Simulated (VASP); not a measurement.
# CdTe, energy and pressure at two fixed cells: which settings are enough?

CdTe, R3m (no. 160), 2 atoms in the cell. OptB88-vdW; PAW potentials Te, Cd (PBE set). VASP 6.6.1.

Wanted: energy difference within 1 meV/atom; pressure within 0.1 GPa; forces within 0.005 eV/Å; gap on the mesh within 0.01 eV.

Second cell: the displaced cell, volume scaled by 1.03.

The series start from ENCUT (eV): 520; k mesh: 6 x 6 x 6; PREC and ADDGRID: Accurate; LASPH: yes; EDIFF (eV): 1e-7; ALGO and mixing: Normal; LREAL: no; GGA_COMPAT: no. Each series keeps the choices made before it, and each single choice may use up half of a tolerance. Times cover all steps of a run.

## ENCUT (eV)

| ENCUT (eV) | Energy difference (meV/atom) | Pressure (GPa) | Forces, largest deviation (eV/Å) | Gap on the mesh (eV) |
|---|---|---|---|---|
| 300 | -19.8 | 3.95 | 0.0002 | 0.693 |
| 350 | -19.7 | 3.71 | 0.0002 | 0.695 |
| 400 | -19.8 | 3.71 | 0.0001 | 0.697 |
| 450 | -19.7 | 3.90 | 0.0001 | 0.698 |
| 520 | -19.7 | 3.98 | 0.0000 | 0.698 |
| 600 | -19.7 | 3.95 | 0.0000 | 0.698 |
| 700 | -19.7 | 3.97 | 0.0000 | 0.698 |
| 800 (reference) | -19.7 | 3.98 | 0.0000 | 0.698 |

Chosen: 520, the loosest value from which every tighter one stays within half of the tolerance.

## k mesh

| k mesh | Energy difference (meV/atom) | Pressure (GPa) | Forces, largest deviation (eV/Å) | Gap on the mesh (eV) |
|---|---|---|---|---|
| 4 x 4 x 4 | -21.1 | 4.21 | 0.0003 | 0.683 |
| 6 x 6 x 6 | -19.7 | 3.98 | 0.0001 | 0.698 |
| 8 x 8 x 8 (reference) | -19.6 | 3.96 | 0.0000 | 0.700 |

Chosen: 6 x 6 x 6.

## PREC and ADDGRID

| PREC and ADDGRID | Energy difference (meV/atom) | Pressure (GPa) | Forces, largest deviation (eV/Å) | Gap on the mesh (eV) |
|---|---|---|---|---|
| Low | -19.9 | 4.00 | 0.0038 | 0.698 |
| Normal | -19.7 | 3.98 | 0.0000 | 0.698 |
| Accurate | -19.7 | 3.98 | 0.0000 | 0.698 |
| Accurate, ADDGRID (reference) | -19.7 | 3.98 | 0.0000 | 0.698 |

Chosen: Normal.

## LASPH

| LASPH | Energy difference (meV/atom) | Pressure (GPa) | Forces, largest deviation (eV/Å) | Gap on the mesh (eV) | Time (s) |
|---|---|---|---|---|---|
| no | -19.7 | 3.98 | 0.0000 | 0.697 | 37 |
| yes (reference) | -19.7 | 3.98 | 0.0000 | 0.698 | 39 |

Chosen: no.

## EDIFF (eV)

| EDIFF (eV) | Energy difference (meV/atom) | Pressure (GPa) | Forces, largest deviation (eV/Å) | Gap on the mesh (eV) | Time (s) |
|---|---|---|---|---|---|
| 0.0001 | -19.7 | 4.04 | 0.0001 | 0.697 | 25 |
| 1e-5 | -19.7 | 3.99 | 0.0000 | 0.698 | 30 |
| 1e-6 | -19.7 | 3.98 | 0.0000 | 0.698 | 32 |
| 1e-7 | -19.7 | 3.98 | 0.0000 | 0.697 | 37 |
| 1e-8 (reference) | -19.7 | 3.98 | 0.0000 | 0.698 | 42 |

Chosen: 1e-5.

## ALGO and mixing

| ALGO and mixing | Energy difference (meV/atom) | Pressure (GPa) | Forces, largest deviation (eV/Å) | Gap on the mesh (eV) |
|---|---|---|---|---|
| Normal | -19.7 | 3.99 | 0.0000 | 0.698 |
| Fast | -19.7 | 4.04 | 0.0002 | 0.697 |
| All | -19.7 | 3.98 | 0.0000 | 0.698 |
| Damped, TIME 0.4 | -19.7 | 3.99 | 0.0000 | 0.698 |

Chosen: Normal.

All of these runs have EDIFF = 1e-5, as chosen above, so part of the differences may be unfinished self-consistency or another electronic state.

## LREAL

| LREAL | Energy difference (meV/atom) | Pressure (GPa) | Forces, largest deviation (eV/Å) | Gap on the mesh (eV) |
|---|---|---|---|---|
| no | -19.7 | 3.99 | 0.0000 | 0.698 |
| Auto | -19.8 | 4.03 | 0.0004 | 0.697 |

Chosen: no.

## GGA_COMPAT

| GGA_COMPAT | Energy difference (meV/atom) | Pressure (GPa) | Forces, largest deviation (eV/Å) | Gap on the mesh (eV) |
|---|---|---|---|---|
| no | -19.7 | 3.99 | 0.0000 | 0.698 |
| yes | -19.7 | 3.99 | 0.0000 | 0.698 |

Chosen: no.

## All choices together

| Input | Energy difference (meV/atom) | Pressure (GPa) | Forces, largest deviation (eV/Å) | Gap on the mesh (eV) |
|---|---|---|---|---|
| program defaults, coarse mesh (naive) | -25.6 | 4.10 | 0.0038 | 0.645 |
| chosen settings | -19.7 | 3.99 | 0.0000 | 0.698 |
| reference settings throughout | -19.6 | 3.96 | 0.0000 | 0.700 |

The tolerance is met.

Values of the reference run: Forces: 0.1404, 0.1404, 0.1404, -0.1404, -0.1404, -0.1404 eV/Å.

## The input

INCAR:
```
SYSTEM = CdTe
AGGAC = 0.0 ; ALGO = Normal
EDIFF = 1E-5 ; ENCUT = 520
GGA = BO ; GGA_COMPAT = .False.
ISIF = 2 ; ISMEAR = 0
KPAR = 4 ; LASPH = .False.
LCHARG = .False. ; LREAL = .False.
LUSE_VDW = .True. ; LWAVE = .False.
NBANDS = 16 ; NELM = 150
PARAM1 = 0.1833333333 ; PARAM2 = 0.22
PREC = Normal ; SIGMA = 0.02
```

KPOINTS:
```
Automatic mesh
0
Gamma
  6 6 6
  0 0 0
```

POSCAR.step1:
```
CdTe
1.0
    0.0000000000      3.2367347371      3.2367347371
    3.2367347371      0.0000000000      3.2367347371
    3.2367347371      3.2367347371      0.0000000000
Te Cd
1 1
Direct
    0.7500000000      0.7500000000      0.7500000000
    0.0045035100      0.0045035100      0.0045035100
```

POSCAR.step2:
```
CdTe
1.0
    0.0000000000      3.2050000000      3.2050000000
    3.2050000000      0.0000000000      3.2050000000
    3.2050000000      3.2050000000      0.0000000000
Te Cd
1 1
Direct
    0.7500000000      0.7500000000      0.7500000000
    0.0045035100      0.0045035100      0.0045035100
```

Commands (each step's output is kept before the next begins):
```
cat potpaw_PBE.64/Te/POTCAR potpaw_PBE.64/Cd/POTCAR > POTCAR
cp POSCAR.step1 POSCAR
mpirun -np 4 vasp_std > vasp.out
rm WAVECAR CHG
cp POSCAR.step2 POSCAR
mpirun -np 4 vasp_std > vasp.out
```

Limits: Spin-orbit coupling is left out, and with elements this heavy it changes the gap; one atom is displaced by 0.05 Å on purpose; pressure, forces and gap belong to that cell (POSCAR.step2), and the energy difference is that of POSCAR.step1 less this one; the gap is that of the mesh's own k points, so odd and even meshes can disagree.

The chosen input took VASP 6.6.1 30 s on 4 cores (Intel Xeon 6975P-C (Granite Rapids)), a shared host.

## An input that fails: LUSE_VDW

It runs to its end, but against the unchanged starting input it is off by 20.3 meV/atom in the energy difference, 3.36 GPa in the pressure, 0.0029 eV/Å in the forces, 0.125 eV in the gap on the mesh.

Changes against the starting input:
```
(all steps)
- LUSE_VDW = True
```
